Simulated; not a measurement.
Crystal: B2Ru.

```
Ru B
1.0
     2.86500    0.00000    0.00000
     0.00000    4.64500    0.00000
     0.00000    0.00000    4.04500
Ru B
2 4
Cartesian
  1.4325 2.3225 0.6100
  0.0000 0.0000 3.4350
  1.4325 3.2097 2.5848
  1.4325 1.4353 2.5848
  0.0000 0.8872 1.4602
  0.0000 3.7578 1.4602
```

```yaml
Program: an electronic-structure code
Task: relaxation of cell and atoms
Functional: LDA
Potentials_or_basis: built-in PAW
Cutoff: "420 eV (not typed: the program's choice for these potentials)"
k_mesh: 9 × 6 × 7
Occupations: fermi-dirac, width 0.05 eV
Spin: no spin polarisation
```

At the start: volume 8.97 Å³/atom.

Question: Where does the relaxation end?

Answer: It ends after 7 steps and the volume is 8.68 Å³/atom (-3.3 %); space group Pmmn (No. 59, to 0.05 Å).

The path:
```csv
step,energy change (eV),largest force (eV/Å),volume (Å³)
1,0.0000,0.4598,53.83
2,-0.0738,0.3033,52.10
3,-0.0814,0.1560,51.98
4,-0.0825,0.0957,52.06
5,-0.0841,0.0102,52.06
6,-0.0841,0.0020,52.06
7,-0.0822,0.0015,52.06
```

Final structure:
```
Ru B
1.0
     2.83081    0.00000    0.00000
     0.00000    4.59562    0.00000
     0.00000    0.00000    4.00140
Ru B
2 4
Direct
  0.50000 0.50000 0.15111
  0.00000 0.00000 0.84889
  0.50000 0.69563 0.63709
  0.50000 0.30437 0.63709
  0.00000 0.19563 0.36291
  0.00000 0.80437 0.36291
```

Caveat: the plane-wave basis is chosen anew once the cell has moved, so the energies of steps on either side of that aren't comparable; the PAW data sets come from PBE, with cores solved anew for the run's functional, which leaves a small shift of forces and pressure.

A run of the LDA cell relaxation behind this (6 atoms in its input) took 20 s of wall time on 2 threads of Arm Neoverse V2, with a peak memory of 0.39 GiB. Command: `dft run input.yaml --threads 2 --pin off --max-ram 5632MiB --backend cpu --events-out ev --progress --plain --runs-dir out`. The host was shared, and the program was a development build.
